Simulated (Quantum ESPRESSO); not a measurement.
# SiC (Moissanite 3C) (F-43m) in Quantum ESPRESSO: notebook

Aim: see how the results for SiC (Moissanite 3C) move with the level of theory and the settings. Levels: PBE, PBEsol. Tasks: band structure, relaxation of the atoms.

Program: Quantum ESPRESSO 7.5. These are calculated values, not measurements. Logs are shortened: lines on timing, memory, paths and dates and some standing lists are left out, and cuts for length are marked.

**Measured values to compare with.**

“Insight into the structural, elastic and electronic properties of a new orthorhombic 6O-SiC polytype”, 2020, pmc:7200658 quotes, for a bulk crystal of SiC: band gap 2.4 eV (indirect).

The runs below are set against these values where they give the same quantity.

**1. The crystal as given**

Symmetry: F-43m, No. 216, cubic system. The conventional cell has a = 4.358 Å, b = 4.358 Å, c = 4.358 Å, α = 90.00°, β = 90.00°, γ = 90.00°. Around Si (site symmetry -43m) lie 4 C at 1.89 Å. Around C (site symmetry -43m) lie 4 Si at 1.89 Å.

**2. Band structure, PBE**

File pw.in:

```
&CONTROL
  calculation = 'scf'
  prefix = 'pwscf'
  outdir = './tmp'
  pseudo_dir = './pseudo'
  tprnfor = .true.
  tstress = .true.
  disk_io = 'low'
/
&SYSTEM
  ibrav = 0
  nat = 2
  ntyp = 2
  ecutwfc = 82
  nbnd = 9
  occupations = 'smearing'
  smearing = 'fd'
  degauss = 0.00367493
/
&ELECTRONS
  conv_thr = 4d-10
  electron_maxstep = 120
  mixing_beta = 0.5
/
ATOMIC_SPECIES
Si    28.0850 Si.upf
C     12.0110 C.upf
CELL_PARAMETERS angstrom
   0.0000000000    2.1790000000    2.1790000000
   2.1790000000    0.0000000000    2.1790000000
   2.1790000000    2.1790000000    0.0000000000
ATOMIC_POSITIONS crystal
Si     0.0000000000    0.0000000000    0.0000000000
C      0.7500000000    0.7500000000    0.7500000000
K_POINTS automatic
10 10 10 0 0 0
```

File bands.in:

```
&CONTROL
  calculation = 'bands'
  prefix = 'pwscf'
  outdir = './tmp'
  pseudo_dir = './pseudo'
  disk_io = 'low'
  verbosity = 'high'
/
&SYSTEM
  ibrav = 0
  nat = 2
  ntyp = 2
  ecutwfc = 82
  nbnd = 9
  occupations = 'smearing'
  smearing = 'fd'
  degauss = 0.00367493
/
&ELECTRONS
  conv_thr = 1d-08
  electron_maxstep = 120
  mixing_beta = 0.5
  diago_full_acc = .true.
  startingwfc = 'random'
/
ATOMIC_SPECIES
Si    28.0850 Si.upf
C     12.0110 C.upf
CELL_PARAMETERS angstrom
   0.0000000000    2.1790000000    2.1790000000
   2.1790000000    0.0000000000    2.1790000000
   2.1790000000    2.1790000000    0.0000000000
ATOMIC_POSITIONS crystal
Si     0.0000000000    0.0000000000    0.0000000000
C      0.7500000000    0.7500000000    0.7500000000
K_POINTS crystal
60
 0.0000000000  0.0000000000  0.0000000000 1
 0.0625000000  0.0000000000  0.0625000000 1
 0.1250000000  0.0000000000  0.1250000000 1
 0.1875000000  0.0000000000  0.1875000000 1
 0.2500000000  0.0000000000  0.2500000000 1
 0.3125000000  0.0000000000  0.3125000000 1
 0.3750000000  0.0000000000  0.3750000000 1
 0.4375000000  0.0000000000  0.4375000000 1
 0.5000000000  0.0000000000  0.5000000000 1
 0.5000000000  0.0625000000  0.5625000000 1
 0.5000000000  0.1250000000  0.6250000000 1
 0.5000000000  0.1875000000  0.6875000000 1
 0.5000000000  0.2500000000  0.7500000000 1
 0.4375000000  0.3125000000  0.7500000000 1
 0.3750000000  0.3750000000  0.7500000000 1
 0.3375000000  0.3375000000  0.6750000000 1
 0.3000000000  0.3000000000  0.6000000000 1
 0.2625000000  0.2625000000  0.5250000000 1
 0.2250000000  0.2250000000  0.4500000000 1
 0.1875000000  0.1875000000  0.3750000000 1
 0.1500000000  0.1500000000  0.3000000000 1
 0.1125000000  0.1125000000  0.2250000000 1
 0.0750000000  0.0750000000  0.1500000000 1
 0.0375000000  0.0375000000  0.0750000000 1
 0.0000000000  0.0000000000  0.0000000000 1
 0.0625000000  0.0625000000  0.0625000000 1
 0.1250000000  0.1250000000  0.1250000000 1
 0.1875000000  0.1875000000  0.1875000000 1
 0.2500000000  0.2500000000  0.2500000000 1
 0.3125000000  0.3125000000  0.3125000000 1
 0.3750000000  0.3750000000  0.3750000000 1
 0.4375000000  0.4375000000  0.4375000000 1
 0.5000000000  0.5000000000  0.5000000000 1
 0.5250000000  0.4500000000  0.5250000000 1
 0.5500000000  0.4000000000  0.5500000000 1
 0.5750000000  0.3500000000  0.5750000000 1
 0.6000000000  0.3000000000  0.6000000000 1
 0.6250000000  0.2500000000  0.6250000000 1
 0.5833333333  0.2500000000  0.6666666667 1
 0.5416666667  0.2500000000  0.7083333333 1
 0.5000000000  0.2500000000  0.7500000000 1
 0.5000000000  0.2857142857  0.7142857143 1
 0.5000000000  0.3214285714  0.6785714286 1
 0.5000000000  0.3571428571  0.6428571429 1
 0.5000000000  0.3928571429  0.6071428571 1
 0.5000000000  0.4285714286  0.5714285714 1
 0.5000000000  0.4642857143  0.5357142857 1
 0.5000000000  0.5000000000  0.5000000000 1
 0.4821428571  0.4821428571  0.5357142857 1
 0.4642857143  0.4642857143  0.5714285714 1
 0.4464285714  0.4464285714  0.6071428571 1
 0.4285714286  0.4285714286  0.6428571429 1
 0.4107142857  0.4107142857  0.6785714286 1
 0.3928571429  0.3928571429  0.7142857143 1
 0.3750000000  0.3750000000  0.7500000000 1
 0.6250000000  0.2500000000  0.6250000000 1
 0.5937500000  0.1875000000  0.5937500000 1
 0.5625000000  0.1250000000  0.5625000000 1
 0.5312500000  0.0625000000  0.5312500000 1
 0.5000000000  0.0000000000  0.5000000000 1
```

Potentials or basis: PseudoDojo 0.4.1 SR PBE standard.

Started as:

```bash
$ OMP_NUM_THREADS=1 pw.x -in pw.in > pw.out
$ OMP_NUM_THREADS=1 pw.x -in bands.in > bands.out
```

pw.out:

```text
This program is part of the open-source Quantum ESPRESSO suite
     for quantum simulation of materials; please cite
[... 9 lines left out ...]
     --------------------
     sticks:   dense  smooth     PW     G-vecs:    dense   smooth      PW
     Sum         769     769    241                14067    14067    2421

     Using Slab Decomposition

     bravais-lattice index     =            0
     lattice parameter (alat)  =       5.8233  a.u.
     unit-cell volume          =     139.6363 (a.u.)^3
     number of atoms/cell      =            2
     number of atomic types    =            2
     number of electrons       =         8.00
     number of Kohn-Sham states=            9
     kinetic-energy cutoff     =      82.0000  Ry
     charge density cutoff     =     328.0000  Ry
     scf convergence threshold =      4.0E-10
     mixing beta               =       0.5000
     number of iterations used =            8  plain     mixing
     Exchange-correlation= PBE
                           (   1   4   3   4   0   0   0)

     celldm(1)=   5.823326  celldm(2)=   0.000000  celldm(3)=   0.000000
     celldm(4)=   0.000000  celldm(5)=   0.000000  celldm(6)=   0.000000

     crystal axes: (cart. coord. in units of alat)
               a(1) = (   0.000000   0.707107   0.707107 )
               a(2) = (   0.707107   0.000000   0.707107 )
               a(3) = (   0.707107   0.707107   0.000000 )

     reciprocal axes: (cart. coord. in units 2 pi/alat)
               b(1) = ( -0.707107  0.707107  0.707107 )
               b(2) = (  0.707107 -0.707107  0.707107 )
               b(3) = (  0.707107  0.707107 -0.707107 )

     PseudoPot. # 1 for Si read from file:
     Si.upf
     Pseudo is Norm-conserving + core correction, Zval =  4.0
     Generated using ONCVPSP code by D. R. Hamann
     Using radial grid of 1510 points,  6 beta functions with:
                l(1) =   0
                l(2) =   0
                l(3) =   1
                l(4) =   1
                l(5) =   2
                l(6) =   2

     PseudoPot. # 2 for C  read from file:
     C.upf
     Pseudo is Norm-conserving + core correction, Zval =  4.0
     Generated using ONCVPSP code by D. R. Hamann
     Using radial grid of 1248 points,  4 beta functions with:
                l(1) =   0
                l(2) =   0
                l(3) =   1
                l(4) =   1

     atomic species   valence    mass     pseudopotential
     Si                4.00    28.08500     Si( 1.00)
     C                 4.00    12.01100     C ( 1.00)

     24 Sym. Ops. (no inversion) found

   Cartesian axes

     site n.     atom                  positions (alat units)
         1        Si     tau(   1) = (   0.0000000   0.0000000   0.0000000  )
         2        C      tau(   2) = (   1.0606602   1.0606602   1.0606602  )

     number of k points=    47  Fermi-Dirac smearing, width (Ry)=  0.0037
                       cart. coord. in units 2pi/alat
        k(    1) = (   0.0000000   0.0000000   0.0000000), wk =   0.0020000
        k(    2) = (   0.0707107   0.0707107  -0.0707107), wk =   0.0160000
        k(    3) = (   0.1414214   0.1414214  -0.1414214), wk =   0.0160000
        k(    4) = (   0.2121320   0.2121320  -0.2121320), wk =   0.0160000
        k(    5) = (   0.2828427   0.2828427  -0.2828427), wk =   0.0160000
        k(    6) = (  -0.3535534  -0.3535534   0.3535534), wk =   0.0080000
[... 39 lines left out ...]
        k(   46) = (  -0.0707107  -0.3535534   0.6363961), wk =   0.0480000
        k(   47) = (  -0.7071068   0.2828427   0.0000000), wk =   0.0240000

     Dense  grid:    14067 G-vectors     FFT dimensions: (  36,  36,  36)

     Initial potential from superposition of free atoms

     starting charge       7.9993, renormalised to       8.0000
     Starting wfcs are    8 randomized atomic wfcs +    1 random wfcs

     Self-consistent Calculation

     iteration #  1     ecut=    82.00 Ry     beta= 0.50
     Davidson diagonalization with overlap
     ethr =  1.00E-02,  avg # of iterations =  5.6

[... 62 lines left out ...]
[... 74 lines left out ...]
          k =-0.1414-0.5657 0.5657 (  1746 PWs)   bands (ev):

    -1.7526   2.6804   5.1423   6.8851  12.6158  16.4433  20.9023  21.0328
    23.5997

          k =-0.0707-0.4950 0.4950 (  1742 PWs)   bands (ev):

    -1.2116   2.1456   4.2612   7.1831  13.1255  18.2056  20.3793  20.9179
    22.7275

          k =-0.0000-0.4243 0.4243 (  1758 PWs)   bands (ev):

    -1.8481   2.7498   4.2346   7.7064  13.9683  18.8724  19.4885  20.3194
    23.2550

          k = 0.5657-0.0000 0.0000 (  1736 PWs)   bands (ev):

    -2.0562   3.0418   6.5159   6.5159  11.3264  14.1460  22.7152  22.7152
    23.5639

          k =-0.0707-0.6364 0.6364 (  1742 PWs)   bands (ev):

    -1.2254   2.1887   5.6616   6.4545  11.4990  14.5330  22.8055  22.8116
    23.9229

          k = 0.0000-0.5657 0.5657 (  1748 PWs)   bands (ev):

    -0.8317   2.0655   4.3646   6.6890  12.2075  16.2093  21.9716  22.4280
    22.9551

          k =-0.7071 0.0000 0.0000 (  1724 PWs)   bands (ev):

    -0.8974   1.6932   6.3038   6.3038  10.8572  13.8291  23.4952  23.4952
    24.2634

          k = 0.2828 0.1414 0.0000 (  1758 PWs)   bands (ev):

    -4.6349   6.0520   7.4413   8.7179  15.3197  17.1227  18.0832  18.7027
    21.1100

          k = 0.3536 0.2121-0.0707 (  1754 PWs)   bands (ev):

    -3.7287   4.2607   6.7536   8.3132  15.1861  17.1989  18.1702  19.0410
    22.0058

          k =-0.2828-0.4243 0.5657 (  1756 PWs)   bands (ev):

    -2.6176   2.3892   6.5231   7.8636  15.0073  16.6956  18.7640  19.7601
    23.1111

          k =-0.2121-0.3536 0.4950 (  1758 PWs)   bands (ev):

    -1.9237   1.4174   6.4812   7.6667  14.9420  16.4798  18.7175  20.6006
    23.6228

          k = 0.4243 0.1414-0.0000 (  1743 PWs)   bands (ev):

    -3.4167   4.5780   6.4656   7.3642  13.6204  16.0961  19.1966  20.8069
    22.4726

          k =-0.2121-0.4950 0.6364 (  1742 PWs)   bands (ev):

    -2.3877   3.1890   5.6684   6.8849  13.7956  16.9768  18.7910  21.1177
    23.1788

          k =-0.1414-0.4243 0.5657 (  1753 PWs)   bands (ev):

    -1.4961   2.0504   5.1009   6.8060  14.0884  17.6244  19.4197  20.9336
    22.7079

          k =-0.0707-0.3536 0.4950 (  1757 PWs)   bands (ev):

    -1.7485   2.3830   4.8246   7.1598  14.5654  17.4836  19.7086  20.5141
    22.6330

          k = 0.0000-0.2828 0.4243 (  1754 PWs)   bands (ev):

    -2.7727   3.5610   5.2418   7.7606  15.0882  17.3764  18.3440  20.1176
    22.3692

          k =-0.1414-0.5657 0.7071 (  1738 PWs)   bands (ev):

    -1.8849   2.9951   5.8344   6.1774  12.4290  15.2405  20.8817  22.7011
    23.5154

          k =-0.0707-0.4950 0.6364 (  1738 PWs)   bands (ev):

    -1.0497   2.3383   4.6474   6.0821  13.0704  16.5533  20.3453  22.4257
    23.1134

          k = 0.0000-0.4243 0.5657 (  1747 PWs)   bands (ev):

    -1.0037   2.4098   3.9151   6.4825  13.7701  18.1526  19.9764  20.9356
    22.6144

          k =-0.7071 0.1414 0.0000 (  1742 PWs)   bands (ev):

    -0.8225   1.8957   5.6784   5.6899  12.0281  14.9562  22.0753  23.3396
    23.5666

          k =-0.1414-0.4243 0.7071 (  1751 PWs)   bands (ev):

    -1.4471   2.7457   4.6492   6.0281  14.4176  17.7703  18.2904  21.8237
    22.8689

          k =-0.0707-0.3536 0.6364 (  1752 PWs)   bands (ev):

    -0.9256   2.3982   4.3268   5.6419  14.6509  17.9828  19.3660  20.2549
    23.1030

          k =-0.7071 0.2828 0.0000 (  1750 PWs)   bands (ev):

    -0.6905   2.3556   4.6959   4.9175  14.1847  17.5611  19.5220  20.7071
    23.6742

     the Fermi energy is    10.1951 ev

!    total energy              =     -20.54007855 Ry
     estimated scf accuracy    <          1.5E-10 Ry
     smearing contrib. (-TS)   =      -0.00000000 Ry
     internal energy E=F+TS    =     -20.54007855 Ry

     The total energy is F=E-TS. E is the sum of the following terms:
     one-electron contribution =       5.61533930 Ry
     hartree contribution      =       2.33375275 Ry
     xc contribution           =      -7.55794883 Ry
     ewald contribution        =     -20.93122177 Ry

     convergence has been achieved in   9 iterations

     Forces acting on atoms (cartesian axes, Ry/au):

     atom    1 type  1   force =     0.00000000    0.00000000    0.00000000
     atom    2 type  2   force =     0.00000000    0.00000000    0.00000000

     Total force =     0.000000     Total SCF correction =     0.000000

     Computing stress (Cartesian axis) and pressure

          total   stress  (Ry/bohr**3)                   (kbar)     P=       32.14
   0.00021850   0.00000000   0.00000000           32.14        0.00        0.00
   0.00000000   0.00021850   0.00000000            0.00       32.14        0.00
  -0.00000000   0.00000000   0.00021850           -0.00        0.00       32.14

=------------------------------------------------------------------------------=
   JOB DONE.
=------------------------------------------------------------------------------=
```

Run time: 28 s. Hardware: 1 thread of Arm Neoverse V1, shared host; peak memory 0.08 GiB.

What came out:

| Property | Result |
| --- | --- |
| Free energy | -279.4620 eV |
| Pressure | 3.2 GPa |
| Band gap on the k mesh | 1.36 eV, indirect (least direct gap 4.55 eV) |
| Band gap along the path | 1.36 eV, indirect (least direct gap 4.55 eV) |

Levels at the corners of the path, in eV from the valence-band top:
```csv
point,band 1,band 2,band 3,band 4,band 5,band 6,band 7,band 8
Γ,-15.41,0.00,0.00,0.00,6.22,7.31,7.31,7.31
X,-10.39,-7.80,-3.19,-3.19,1.36,4.33,14.00,14.00
W,-10.16,-7.03,-4.99,-4.69,5.21,9.44,9.45,9.80
K,-10.39,-7.28,-5.54,-2.60,3.11,7.78,11.84,12.45
Γ,-15.41,0.00,0.00,0.00,6.22,7.31,7.31,7.31
L,-11.84,-8.54,-1.05,-1.05,5.43,7.24,7.24,10.05
U,-10.39,-7.28,-5.54,-2.60,3.11,7.78,11.84,12.45
W,-10.16,-7.03,-4.99,-4.69,5.21,9.44,9.45,9.80
L,-11.84,-8.54,-1.05,-1.05,5.43,7.24,7.24,10.05
K,-10.39,-7.28,-5.54,-2.60,3.11,7.78,11.84,12.45
U,-10.39,-7.28,-5.54,-2.60,3.11,7.78,11.84,12.45
X,-10.39,-7.80,-3.19,-3.19,1.36,4.33,14.00,14.00
```

**3. Band structure, PBE, spin-orbit coupling, no magnetisation**

pw.in, as its differences from that of step 2:

```diff
@@ -14,3 +14,3 @@
   ecutwfc = 82
-  nbnd = 9
+  nbnd = 18
   occupations = 'smearing'
@@ -18,2 +18,4 @@
   degauss = 0.00367493
+  noncolin = .true.
+  lspinorb = .true.
 /
```

bands.in, as its differences from that of step 2:

```diff
@@ -13,3 +13,3 @@
   ecutwfc = 82
-  nbnd = 9
+  nbnd = 18
   occupations = 'smearing'
@@ -17,2 +17,4 @@
   degauss = 0.00367493
+  noncolin = .true.
+  lspinorb = .true.
 /
```

Potentials or basis: PseudoDojo 0.4 FR PBE standard.

Started as:

```bash
$ OMP_NUM_THREADS=1 pw.x -in pw.in > pw.out
$ OMP_NUM_THREADS=1 pw.x -in bands.in > bands.out
```

Wall time 2.1 min (1 thread of Arm Neoverse V1, shared host); peak memory 0.11 GiB.

The run converged. Its results:

* Free energy: -279.4517 eV
* Pressure: 3.3 GPa
* Band gap on the k mesh: 1.36 eV, indirect (least direct gap 4.55 eV)
* Band gap along the path: 1.36 eV, indirect (least direct gap 4.55 eV)

Levels at the corners of the path, in eV from the valence-band top:
```csv
point,band 4,band 5,band 6,band 7,band 8,band 9,band 10,band 11,band 12,band 13
Γ,-0.01,0.00,0.00,0.00,0.00,6.22,6.22,7.27,7.27,7.33
X,-7.81,-3.20,-3.20,-3.19,-3.19,1.36,1.36,4.33,4.33,13.99
W,-7.03,-5.00,-5.00,-4.70,-4.69,5.21,5.21,9.42,9.45,9.45
K,-7.28,-5.55,-5.54,-2.60,-2.60,3.11,3.11,7.77,7.77,11.83
Γ,-0.01,0.00,0.00,0.00,0.00,6.22,6.22,7.27,7.27,7.33
L,-8.55,-1.07,-1.07,-1.05,-1.05,5.43,5.43,7.22,7.22,7.24
U,-7.28,-5.55,-5.54,-2.60,-2.60,3.11,3.11,7.77,7.77,11.83
W,-7.03,-5.00,-5.00,-4.70,-4.69,5.21,5.21,9.42,9.45,9.45
L,-8.55,-1.07,-1.07,-1.05,-1.05,5.43,5.43,7.22,7.22,7.24
K,-7.28,-5.55,-5.54,-2.60,-2.60,3.11,3.11,7.77,7.77,11.83
U,-7.28,-5.55,-5.54,-2.60,-2.60,3.11,3.11,7.77,7.77,11.83
X,-7.81,-3.20,-3.20,-3.19,-3.19,1.36,1.36,4.33,4.33,13.99
```

Caveat: some levels on the path didn't converge.

**4. Relaxation of the atoms, PBEsol, 10.34 Å³/atom**

File pw.in:

```
&CONTROL
  calculation = 'relax'
  prefix = 'pwscf'
  outdir = './tmp'
  pseudo_dir = './pseudo'
  tprnfor = .true.
  tstress = .true.
  disk_io = 'low'
  nstep = 40
  forc_conv_thr = 0.0004
  etot_conv_thr = 1d-05
/
&SYSTEM
  ibrav = 0
  nat = 2
  ntyp = 2
  ecutwfc = 55
  ecutrho = 440
  nbnd = 9
  input_dft = 'pbesol'
  occupations = 'smearing'
  smearing = 'fd'
  degauss = 0.00367493
/
&ELECTRONS
  conv_thr = 4d-10
  electron_maxstep = 120
  mixing_beta = 0.5
/
&IONS
  ion_dynamics = 'bfgs'
/
ATOMIC_SPECIES
Si    28.0850 Si.pbe-n-rrkjus_psl.1.0.0.UPF
C     12.0110 C.pbe-n-kjpaw_psl.1.0.0.UPF
CELL_PARAMETERS angstrom
  -0.0435800000    2.1790000000    2.1790000000
   2.1790000000   -0.0435800000    2.1790000000
   2.1354200000    2.1354200000    0.0000000000
ATOMIC_POSITIONS angstrom
Si     0.0000000000    0.0000000000    0.0000000000
C      3.2031300000    3.2031300000    3.2685000000
K_POINTS automatic
10 10 10 0 0 0
```

Potentials or basis: SSSP 1.3 efficiency PBE.

Started as:

```bash
$ OMP_NUM_THREADS=1 pw.x -in pw.in > pw.out
```

Wall time 58 s (1 thread of Arm Neoverse V1, shared host); peak memory 0.13 GiB.

Results (log left out):

* Free energy: -401.3799 eV
* Energy gained by relaxing: 1.6 meV/atom
* Ionic steps: 3
* Pressure after relaxing: 0.6 GPa
* Band gap on the k mesh: 0.95 eV, indirect (least direct gap 4.00 eV)

Caveat: the potentials were made for another functional, which shifts forces and pressure.

**5. Relaxation of the atoms, PBEsol, 10.34 Å³/atom**

pw.in, as its differences from that of step 4:

```diff
@@ -36,8 +36,8 @@
 CELL_PARAMETERS angstrom
-  -0.0435800000    2.1790000000    2.1790000000
-   2.1790000000   -0.0435800000    2.1790000000
-   2.1354200000    2.1354200000    0.0000000000
+  -0.0217900000    2.1790000000    2.1790000000
+   2.1790000000   -0.0217900000    2.1790000000
+   2.1572100000    2.1572100000    0.0000000000
 ATOMIC_POSITIONS angstrom
 Si     0.0000000000    0.0000000000    0.0000000000
-C      3.2031300000    3.2031300000    3.2685000000
+C      3.2358150000    3.2358150000    3.2685000000
 K_POINTS automatic
```

Started as:

```bash
$ OMP_NUM_THREADS=1 pw.x -in pw.in > pw.out
```

Run time: 61 s. Hardware: 1 thread of Arm Neoverse V1, shared host; peak memory 0.13 GiB.

It converged, with:

| Item | Value |
| --- | --- |
| Free energy | -401.3988 eV |
| Energy gained by relaxing | 0.4 meV/atom |
| Ionic steps | 3 |
| Pressure after relaxing | 0.4 GPa |
| Band gap on the k mesh | 1.12 eV, indirect (least direct gap 4.25 eV) |

Caveat: the potentials were made for another functional, which shifts forces and pressure.

**6. Comparison with measurements**

Step 2. Against the measured gap of SiC, 2.4 eV (indirect; quoted in “Insight into the structural, elastic and electronic properties of a new orthorhombic 6O-SiC polytype”, 2020, pmc:7200658), the calculated 1.36 eV is off by -1.04 eV. The value is that of PBE, without temperature or zero-point motion. Semilocal functionals fall short of measured gaps as a rule.

Step 3. Measured gap of SiC: 2.4 eV (indirect; quoted in “Insight into the structural, elastic and electronic properties of a new orthorhombic 6O-SiC polytype”, 2020, pmc:7200658). This calculation gives 1.36 eV (-1.04 eV). The value is that of PBE, without temperature or zero-point motion. Semilocal functionals fall short of measured gaps as a rule.
